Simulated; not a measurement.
# 4 guesses for In2O3 and where they end

Method: DFT PBE, scalar-relativistic, plane waves, PAW. All cells share a 420 eV cutoff and Γ-centred k meshes spaced at most about 0.3 Å⁻¹ (about 0.25 or finer for metals, 2π included). No spin polarisation in the final relaxations.

Each guess was relaxed in cell and atoms at zero pressure, within the symmetry of its start. All energies are static (0 K, no zero-point motion). Coordination counts O atoms around In (those within 1.25 times the shortest such distance or 1.15 times the sum of covalent radii; a plus sign parts nearer from farther groups; a slash parts the counts of unlike sites).

```csv
guess,made from,start group,V start (Å³/atom),end group,V end (Å³/atom),coordination at the end,gap on mesh (eV),E over the lowest end (meV/atom)
1,random cell,Pmm2,15.9,Pmm2,19.6,In 2/4,0,1033
2,a cell as deposited in COD,R-3c,12.6,R-3c (corundum),13.2,In 6,0.97,0
3,random cell,F222,18.5,?,?,?,?,?
4,random cell,R3m,16.9,R3m,13.9,In 5/6,0.48,64
```

Guess 3 as it starts:

```
CELL_PARAMETERS angstrom
0.00000 3.54622 3.81607
3.41630 0.00000 3.81607
3.41630 3.54622 0.00000
ATOMIC_POSITIONS crystal
In 0.43587 0.06413 0.43587
In 0.06413 0.43587 0.06413
O 0.73449 0.26551 0.73449
O 0.26551 0.73449 0.26551
O 0.50000 0.50000 0.50000
```

Problem. Predict the end of this guess and its energy over the lowest end.

Solution. It ends in space group I-4m2 (No. 119), with a = 3.646 Å, c = 11.853 Å, 15.8 Å³/atom and a gap of 0.27 eV. It lies 0.36 eV/atom over the lowest end, above guess 4 and below guess 1. Counting O atoms around In, this end has In 2+2 and the lowest (guess 2) has In 6.

Space group I-4m2 (No. 119). a = 3.646 Å, b = 3.646 Å, c = 11.853 Å, α = 90.00°, β = 90.00°, γ = 90.00°
```
atom  site  symmetry       x       y       z
  In    4f      2mm.  0.0000  0.5000  0.3919
   O    4e      2mm.  0.5000  0.5000  0.3228
   O    2b      -4m2  0.5000  0.5000  0.0000
```

The zero of energy is the elements' standard structures at the same level (O₂ as a molecule); no fitted shifts are applied.

Problem. Is the lowest end bound against the elements?

Solution. Yes: its formation energy is −1.527 eV/atom. Whether it is stable depends on the other phases of the system, which aren't compared here.

Kohn–Sham gaps at this level usually fall short of measured ones. The zero gap of Pmm2 may come from the functional, which often closes small gaps, or the cell may be a true semimetal. A magnetic state wasn't ruled out in cells without spin, among them R3m, I-4m2. With atoms moved at random, R-3c came back. Other cells relaxed within their symmetry can be saddle points. Some types were kept out of the candidates beforehand, so the set may lack a known form.

Cost: 4 of the runs behind this (PBE cell relaxation; inputs of 5 to 10 atoms) needed 28 s to 2.2 min of wall time each, on one thread of Intel Xeon 6975P-C (Granite Rapids). Launch command: `dft run input.yaml --threads 1 --pin off --max-ram 2560MiB --backend cpu --events-out ev --progress --plain --runs-dir out`. The hosts were shared, and the program was a development build.
